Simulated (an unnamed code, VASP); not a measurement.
BeSe: VASP beside the unnamed code

The input INCAR:

```
SYSTEM = BeSe
PREC = Accurate ; ENCUT = 520
EDIFF = 1E-6 ; ISMEAR = 0
SIGMA = 0.02 ; LREAL = .FALSE.
LASPH = .TRUE. ; NELM = 100
ALGO = Fast ; ISIF = 2
LWAVE = .FALSE. ; LCHARG = .TRUE.
GGA = PE ; LELF = .TRUE.
LVHAR = .TRUE. ; NBANDS = 11
```

Contents of KPOINTS:

```
regular mesh
0
G
  9 9 9
  0 0 0
```

The input POSCAR:

```
BeSe
1.0
    0.0000000000      2.5350000000      2.5350000000
    2.5350000000      0.0000000000      2.5350000000
    2.5350000000      2.5350000000      0.0000000000
Se Be
1 1
Cartesian
    3.8025000000      3.8025000000      3.8025000000
    0.0000000000      0.0000000000      0.0000000000
```

Contents of input.yaml:

```yaml
crystal:
  lattice:
    - [0.0, 2.535, 2.535]
    - [2.535, 0.0, 2.535]
    - [2.535, 2.535, 0.0]
  atoms:
    - { symbol: Se, position: [0.75, 0.75, 0.75] }
    - { symbol: Be, position: [0.0, 0.0, 0.0] }
hamiltonian:
  xc: pbe
  pseudopotentials: { kind: paw }
kpoints:
  mp_grid: { grid: [9, 9, 9] }
scf:
  occupations: { method: gaussian, width: 0.02 }
output:
  forces: true
  stress: true
  eigenvalues: true
  write_density: true
  write_potential: true
  elf: true
  volumetric_format: npy
```

Alike in both runs: task single point; functional PBE; k mesh 9 × 9 × 9; occupations gaussian, width 0.02 eV; no spin polarisation.

|  | VASP | unnamed code |
| --- | --- | --- |
| version | VASP 6.6.1 | unnamed code |
| potentials or method | VASP PAW PBE potentials, release 54 (Se, Be) | unnamed-code PAW |
| plane-wave cutoff (eV) | 520 | 420 |
| valence electrons in the cell | 8 | 18 |

|  | VASP | unnamed code | unnamed code less VASP |
| --- | --- | --- | --- |
| gap on the k mesh at the Fermi level (eV) | 2.60 | 2.62 | +0.013 |
| least direct gap on the mesh (eV) | 4.69 | 4.69 | +0.001 |
| pressure (GPa) | 5.6 | 5.4 | -0.22 |

The two sets of potentials don't hold the same shells in valence.

Caveats: an odd mesh through Γ misses points on the zone boundary, where band edges often lie (VASP); odd divisions of the mesh miss points on the zone boundary, where band edges often lie, so the gap on the mesh can be too wide (unnamed code). Expect the measured gap to be larger: semilocal functionals such as PBE lack the derivative discontinuity.

Run times:

- unnamed code: 1.6 s of wall time on 1 thread of an Intel Xeon at 2.3 GHz, started by `dft run input.yaml --threads 1 --pin off --max-ram 3584MiB --backend cpu --events-out ev --progress --plain --runs-dir out`.

Each time is that of a single run on a shared host, so it is rough. A run may also have computed things that aren't shown. The unnamed code was a development build. These times show the scale of the cost.
